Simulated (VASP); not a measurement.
# CsI (Fm-3m) in VASP: further runs, part 3 of 3

VASP 6.6.1. Earlier steps stand in the parts before.

## 4. Single point, PBE (volume scaled by 0.96)

The input, INCAR:

```
SYSTEM = CsI
ALGO     = Normal         ! electronic algorithm
EDIFF    = 1E-6           ! SCF threshold, eV
ENCUT    = 520            ! plane-wave cutoff, eV
GGA      = PE             ! functional
ISIF     = 2              ! what is computed and relaxed
ISMEAR   = -1             ! smearing method
LASPH    = .TRUE.         ! aspherical terms in the spheres
LCHARG   = .FALSE.        ! write CHGCAR
LREAL    = .FALSE.        ! projectors in reciprocal space
LWAVE    = .FALSE.        ! write WAVECAR
NBANDS   = 15             ! bands
NELM     = 80             ! most SCF steps
PREC     = Accurate       ! precision mode
SIGMA    = 0.05           ! smearing width, eV
```

The input, KPOINTS:

```
k-points
0
G
  6 6 6
  0 0 0
```

The input, POSCAR:

```
CsI
1.0
    0.0000000000      3.8523034140      3.8523034140
    3.8523034140      0.0000000000      3.8523034140
    3.8523034140      3.8523034140      0.0000000000
Cs I
1 1
Direct
    0.0000000000      0.0000000000      0.0000000000
    0.5000000000      0.5000000000      0.5000000000
```

Potentials or basis: VASP PAW PBE potentials, release 64 (Cs_sv, I).

On the command line:

```
$ cat potpaw_PBE.64/Cs_sv/POTCAR potpaw_PBE.64/I/POTCAR > POTCAR
$ mpirun -np 1 vasp_std > vasp.out
```

OUTCAR:

```text
SYSTEM = CsI
   EDIFF = 1E-6
   ENCUT = 520
   GGA = PE
   ISIF = 2
   ISMEAR = -1
   LASPH = .TRUE.
   LREAL = .FALSE.
   NELM = 80
   PREC = Accurate

 ion  position               nearest neighbor table
   1  0.000  0.000  0.000-
   2  0.500  0.500  0.500-

  LATTYP: Found a face centered cubic cell.
 ALAT       =     7.7046068280

  Lattice vectors:

 A1 = (   0.0000000000,   3.8523034140,   3.8523034140)
 A2 = (   3.8523034140,   0.0000000000,   3.8523034140)
 A3 = (   3.8523034140,   3.8523034140,   0.0000000000)

Analysis of symmetry for initial positions (statically):
=====================================================================
 Subroutine PRICEL returns:
 Original cell was already a primitive cell.

 Routine SETGRP: Setting up the symmetry group for a
 face centered cubic supercell.

 Subroutine GETGRP returns: Found 48 space group operations
 (whereof 48 operations were pure point group operations)
 out of a pool of 48 trial point group operations.

The static configuration has the point symmetry O_h .

Analysis of symmetry for dynamics (positions and initial velocities):
=====================================================================
 Subroutine PRICEL returns:
 Original cell was already a primitive cell.

 Routine SETGRP: Setting up the symmetry group for a
 face centered cubic supercell.

 Subroutine GETGRP returns: Found 48 space group operations
 (whereof 48 operations were pure point group operations)
 out of a pool of 48 trial point group operations.

The dynamic configuration has the point symmetry O_h .

 Subroutine INISYM returns: Found 48 space group operations
 (whereof 48 operations are pure point group operations),
 and found     1 'primitive' translations

----------------------------------------------------------------------------------------

                                     Primitive cell

  volume of cell :     114.3382

  direct lattice vectors                    reciprocal lattice vectors
     0.000000000  3.852303414  3.852303414    -0.129792476  0.129792476  0.129792476
[... 108 lines left out ...]
 non-spin polarized calculation
  energy-cutoff  :      520.00
  volume of cell :      114.34
 maximum number of plane-waves:      3119
 NGX is ok and might be reduce to    42
   NGX = 21   NGY = 21   NGZ = 21

 number of electron      15.9999999 magnetization

 Free energy of the ion-electron system (eV)
  ---------------------------------------------------
  ext. energy  EPLUGINS =         0.00000000
  ---------------------------------------------------
  free energy    TOTEN  =        -5.49523536 eV

  energy without entropy =       -5.49523536  energy(sigma->0) =       -5.49523536

 E-fermi :   0.6017     XC(G=0):  -6.8824

 val. band max:       -0.5701998174   @ k =   0.0000   0.0000   0.0000
 cond. band min:       3.4108298898   @ k =   0.0000   0.0000   0.0000
 fundamental gap:      3.9810297072
 Fermi energy:         0.6016995746

 k-point     1 :       0.0000    0.0000    0.0000
  band No.  band energies     occupation
      1     -20.4533      2.00000
      2     -10.7933      2.00000
      3      -7.2559      2.00000
      4      -7.2559      2.00000
      5      -7.2559      2.00000
      6      -0.5702      2.00000
      7      -0.5702      2.00000
      8      -0.5702      2.00000
      9       3.4108      0.00000
     10       5.0928      0.00000
     11       5.0928      0.00000
     12       5.0928      0.00000
     13       5.6666      0.00000
     14       5.6666      0.00000
[... 257 lines left out ...]
      2     -10.7791      2.00000
      3      -7.4148      2.00000
      4      -7.3589      2.00000
      5      -7.2573      2.00000
      6      -0.9417      2.00000
      7      -0.8335      2.00000
      8      -0.7377      2.00000
      9       4.4714      0.00000
     10       5.9671      0.00000
     11       5.9875      0.00000
     12       6.5763      0.00000
     13       7.3235      0.00000
     14       7.8910      0.00000
     15       8.7453      0.00000

------------------------ aborting loop because EDIFF is reached ----------------------------------------

  FORCE on cell =-STRESS in cart. coord.  units (eV):
  Direction    XX          YY          ZZ          XY          YZ          ZX
  --------------------------------------------------------------------------------------
  -------------------------------------------------------------------------------------
  Total        0.4159550      0.4159550      0.4159550      0.0000000      0.0000000     -0.0000000
  in kB        5.8286159      5.8286159      5.8286159      0.0000000      0.0000000     -0.0000000
  external PRESSURE =       5.8286159 kB  Pullay stress =       0.0000000 kB

 VOLUME and BASIS-vectors are now :
 -----------------------------------------------------------------------------
  energy-cutoff  :      520.00
  volume of cell :      114.34
      direct lattice vectors                 reciprocal lattice vectors
     0.000000000  3.852303414  3.852303414    -0.129792476  0.129792476  0.129792476
     3.852303414  0.000000000  3.852303414     0.129792476 -0.129792476  0.129792476
     3.852303414  3.852303414  0.000000000     0.129792476  0.129792476 -0.129792476

 POSITION                                       TOTAL-FORCE (eV/Angst)
 -----------------------------------------------------------------------------------
      0.00000      0.00000      0.00000        -0.000000     -0.000000      0.000000
      3.85230      3.85230      3.85230         0.000000      0.000000      0.000000
 -----------------------------------------------------------------------------------
    total drift:                               -0.000000     -0.000000     -0.000000

  FREE ENERGIE OF THE ION-ELECTRON SYSTEM (eV)
  ---------------------------------------------------
  free  energy   TOTEN  =        -5.4952353601 eV

  energy  without entropy=       -5.4952353601  energy(sigma->0) =       -5.49523536
```

OSZICAR:

```text
N       E                     dE             d eps       ncg     rms          rms(c)
DAV:   1     0.902277647257E+02    0.90228E+02   -0.59349E+03   480   0.867E+02
DAV:   2     0.345971074628E+01   -0.86768E+02   -0.77583E+02   698   0.132E+02
DAV:   3    -0.547919679376E+01   -0.89389E+01   -0.88878E+01   620   0.481E+01
DAV:   4    -0.562460726348E+01   -0.14541E+00   -0.14538E+00   601   0.753E+00
DAV:   5    -0.562638029443E+01   -0.17730E-02   -0.17730E-02   629   0.850E-01    0.161E+00
DAV:   6    -0.549303581220E+01    0.13334E+00   -0.14642E-01   599   0.158E+00    0.119E+00
DAV:   7    -0.548208051820E+01    0.10955E-01   -0.12411E-01   620   0.145E+00    0.678E-01
DAV:   8    -0.549422965351E+01   -0.12149E-01   -0.13920E-02   494   0.616E-01    0.847E-02
DAV:   9    -0.549496316482E+01   -0.73351E-03   -0.12788E-03   599   0.176E-01    0.658E-02
DAV:  10    -0.549522593468E+01   -0.26277E-03   -0.31200E-04   494   0.947E-02    0.413E-02
DAV:  11    -0.549522880083E+01   -0.28661E-05   -0.57249E-05   564   0.351E-02    0.490E-03
DAV:  12    -0.549523526997E+01   -0.64691E-05   -0.10412E-05   508   0.196E-02    0.829E-03
DAV:  13    -0.549523536008E+01   -0.90109E-07   -0.68036E-07   485   0.397E-03
   1 F= -.54952354E+01 E0= -.54952354E+01  d E =-.172454E-10
```

Run time: 44 s. Hardware: 1 thread of AMD EPYC 7R43 (Zen 3), shared host; peak memory 0.22 GiB.

What came out:

* Free energy: -5.4952 eV
* Pressure: 0.6 GPa
* Band gap on the k mesh: 3.98 eV, direct

Caveat: spin-orbit coupling is left out, which moves the levels of the heavy elements.

## 5. Summary

```csv
level,cell,k mesh,smearing,mesh quality,gap on the mesh (eV),pressure (GPa)
r2SCAN,volume scaled by 0.96,6 × 6 × 6,gaussian 0.025 eV,not flagged,4.53,0.4
PBE,as given,3 × 3 × 3,fermi-dirac 0.04 eV,coarse,3.89,0.2
PBE,volume scaled by 0.96,6 × 6 × 6,fermi-dirac 0.05 eV,not flagged,3.98,0.6
```

Alike in all rows: task single point; potentials or basis VASP PAW PBE potentials, release 64 (Cs_sv, I); no spin polarisation; cutoff (eV) 520.

Caveats: some runs use coarse meshes; spin-orbit coupling is left out, which moves the levels of the heavy elements; the PAW data sets were made with another functional, which shifts forces and pressure a little (some runs).

Total energies depend on the potentials used, so only differences within one code and one set of settings carry meaning.
